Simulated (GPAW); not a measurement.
Crystal: MgS (Niningerite).

```
CELL_PARAMETERS angstrom
0.00000 2.60165 2.60165
2.60165 0.00000 2.60165
2.60165 2.60165 0.00000
ATOMIC_POSITIONS crystal
S 0.50000 0.50000 0.50000
Mg 0.00000 0.00000 0.00000
```

| Quantity | Value |
| --- | --- |
| Program | GPAW 26.7.0 |
| Task | relaxation of cell and atoms |
| Functional | PBEsol |
| Dispersion | D3(BJ) |
| Potentials or basis | PAW data sets generated in the run's folder for this functional |
| Cutoff | 800 eV |
| Basis | pw |
| k mesh | 9 × 9 × 9 |
| Occupations | fermi-dirac, width 0.05 eV |
| Spin | no spin polarisation |

At the start: pressure -3.7 GPa; volume 17.61 Å³/atom.

Q: How do energy, volume and symmetry change on relaxing?

A: Over 3 steps the energy falls by 9.8 meV/atom and the volume is 16.74 Å³/atom (-4.9 %); space group Fm-3m (No. 225, to 0.05 Å).

Step by step:
```
step  energy change (eV)  largest force (eV/Å)  pressure (GPa)  volume (Å³)
   1              0.0000                0.0000           -3.70        35.22
   2             -0.0064                0.0000           -3.09        34.91
   3             -0.0196                0.0000            0.18        33.49
```

Final structure:
```
S Mg
1.0
     0.00000    2.55831    2.55831
     2.55831    0.00000    2.55831
     2.55831    2.55831    0.00000
S Mg
1 1
Cartesian
  2.5583 2.5583 2.5583
  0.0000 0.0000 0.0000
```

Caveat: the real-space grid changes only in steps as the cell moves.

Time and hardware: the PBEsol+D3(BJ) cell relaxation behind this (2 atoms in its input) took 53 s of wall time on one thread of Arm Neoverse V1. The host was shared with other jobs, which can slow a run.
